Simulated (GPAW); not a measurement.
C:

```
C
1.0
     0.00000    1.78337    1.78337
     1.78337    0.00000    1.78337
     1.78337    1.78337    0.00000
C
2
Direct
  0.75000 0.75000 0.75000
  0.50000 0.50000 0.50000
```

This isn't the form of C at room conditions, which is graphite.

- Program: GPAW 26.7.0
- Task: relaxation of cell and atoms
- Functional: PBEsol
- Dispersion: D4
- Potentials or basis: PAW data sets generated in the run's folder for this functional
- Cutoff: 800 eV
- Basis: pw
- k mesh: 13 × 13 × 13
- Occupations: fermi-dirac, width 0.05 eV
- Spin: no spin polarisation

At the start: pressure -8.2 GPa; volume 5.67 Å³/atom.

Q: How do energy, volume and symmetry change on relaxing?

A: Over 3 steps the energy falls by 2.1 meV/atom and the volume is 5.57 Å³/atom (-1.8 %); space group Fd-3m (No. 227, to 0.05 Å).

Step by step:
```tsv
step	energy change (eV)	largest force (eV/Å)	pressure (GPa)	volume (Å³)
1	0.0000	0.0000	-8.18	11.34
2	-0.0027	0.0000	-5.49	11.27
3	-0.0043	0.0000	0.09	11.13
```

Final structure:
```
C
1.0
     0.00000    1.77232    1.77232
     1.77232    0.00000    1.77232
     1.77232    1.77232    0.00000
C
2
Direct
  0.75000 0.75000 0.75000
  0.50000 0.50000 0.50000
```

The cell as given is a measured one (5.67 Å³/atom); PBEsol+D4 puts the equilibrium volume -1.8 % from it, thermal expansion not counted.

Caveat: the real-space grid changes only in steps as the cell moves.

Timing: the PBEsol+D4 cell relaxation behind this (2 atoms in its input) took 44 s of wall time on one thread of Arm Neoverse V2. The host was shared with other jobs, which can slow a run.
